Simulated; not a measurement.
**Coordination and ¹⁰B quadrupole coupling in RbLiMgB₄H₁₆**

Cell: a computed structure from the Materials Project (it need not be an observed phase).

```cif
data_RbLiMgB4H16
_symmetry_space_group_name_H-M 'Aea2'
_symmetry_Int_Tables_number 41
_cell_length_a 8.2540
_cell_length_b 9.5214
_cell_length_c 12.4769
_cell_angle_alpha 90.000
_cell_angle_beta 90.000
_cell_angle_gamma 90.000
loop_
_atom_site_label
_atom_site_type_symbol
_atom_site_symmetry_multiplicity
_atom_site_Wyckoff_symbol
_atom_site_fract_x
_atom_site_fract_y
_atom_site_fract_z
Rb Rb 4 a 0.5000 0.0000 0.2042
Li Li 4 a 0.5000 0.0000 0.8465
Mg Mg 4 a 0.5000 0.0000 0.5591
B7 B 8 b 0.8952 0.8379 0.1959
B11 B 8 b 0.7341 0.0336 0.4458
H15 H 8 b 0.7492 0.0561 0.3504
H19 H 8 b 0.8650 0.0317 0.4913
H23 H 8 b 0.6549 0.1322 0.4826
H27 H 8 b 0.9841 0.3063 0.6199
H31 H 8 b 0.9738 0.8179 0.2776
H35 H 8 b 0.7753 0.2644 0.6919
H39 H 8 b 0.8526 0.9622 0.1907
H43 H 8 b 0.6691 0.9178 0.4575
```

One atom of each set is listed; the run and its k-mesh use a cell of 46 atoms with edges of 8.25, 7.85, 7.85 Å.

Computed with an electronic-structure code: DFT, PBE, plane waves and PAW, scalar-relativistic, 420 eV cutoff, Γ-centred 4×4×4 k-points, Fermi–Dirac smearing 0.02 eV.

Q(¹⁰B) = 84.59 mb.

Task: Order the B environments from the weakest to the strongest quadrupole coupling.
A. B7: 4 H at 1.21–1.24 Å
B. B11: 4 H at 1.22–1.23 Å

Result: B (0.697 MHz, η = 0.16), A (1.27 MHz, η = 0.33).

Like point charges on the first shell alone (each adding as 1/d³) would put B11 above B7: the covalent part of each bond and the atoms beyond the first shell count as well.

The run behind this (46 atoms in its input) needed 88 s of wall time on one thread of Intel Xeon Platinum 8488C (Sapphire Rapids). Command: `dft run input.yaml --threads 1 --pin off --max-ram 2560MiB --backend cpu --events-out ev --progress --plain --runs-dir out`. The host was shared, so the time is rough. The program was a development build.
